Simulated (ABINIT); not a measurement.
Write the native input for ABINIT 10.8.3 (patched build) that does the following.

* Task: equation of state
* Functional: PBE
* Potentials or basis: JTH PAW PBE v2.0
* Cutoff: 408 eV
* k mesh: 8 × 8 × 8
* Occupations: fermi-dirac, width 0.05 eV
* Spin: no spin polarisation
* Fine-grid cutoff: 816.342 eV
* Exchange and correlation inside the PAW spheres: full angular mesh (pawxcdev 0, this build's default; the released program takes 1)

Crystal: Ge.

```
Ge
1.0
     0.00000    2.82891    2.82891
     2.82891    0.00000    2.82891
     2.82891    2.82891    0.00000
Ge
2
Direct
  0.75000 0.75000 0.75000
  0.50000 0.50000 0.50000
```

These files were run (other wordings do the same):

run.abi

```
# Datasets: one volume each
ndtset 7
getwfk -1
scalecart1 3*0.9795861087
scalecart2 3*0.9864848297
scalecart3 3*0.9932883884
scalecart4 3*1.0000000000
scalecart5 3*1.0066227096
scalecart6 3*1.0131594038
scalecart7 3*1.0196128224

# Pseudopotentials
pp_dirpath "./"
pseudos "Ge.GGA_PBE-JTH.xml"

# Structure
acell 4.0006828887 4.0006828887 4.0006828887 Angstrom
rprim
     0.0000000000     0.7071067812     0.7071067812
     0.7071067812     0.0000000000     0.7071067812
     0.7071067812     0.7071067812     0.0000000000
ntypat 1
znucl 32
natom 2
typat 1 1
xred
     0.7500000000     0.7500000000     0.7500000000
     0.5000000000     0.5000000000     0.5000000000

# Plane-wave basis
ecut 15.0
pawecutdg 30.0

# k points
kptopt 1
ngkpt 8 8 8
nshiftk 1
shiftk 0.0 0.0 0.0

# Exchange and correlation
ixc 11

# Bands and occupations
nband 18
occopt 3
tsmear 0.05 eV

# SCF cycle
nstep 100
tolvrs 1.0e-9

# Output
iomode 3
prtwf 1
prtden 0
prteig 0
prtebands 0
enunit 2
```

Potentials or basis: JTH PAW PBE v2.0.

Command:

```bash
$ abinit run.abi > log 2>&1
```

It gave:

* Equilibrium volume: 24.00 Å³/atom (rough: see the caveat)
* Bulk modulus: 57 GPa (rough)

Caveat: the cutoff is too short for stress, so the log's stress isn't used; pressures at fixed basis lie under the slope of the energies; the minimum lies near or beyond the end of the volumes run; the atomic spheres overlap.

It took 120 s on 1 thread of Arm Neoverse V1 (shared host), peak memory 0.14 GiB.
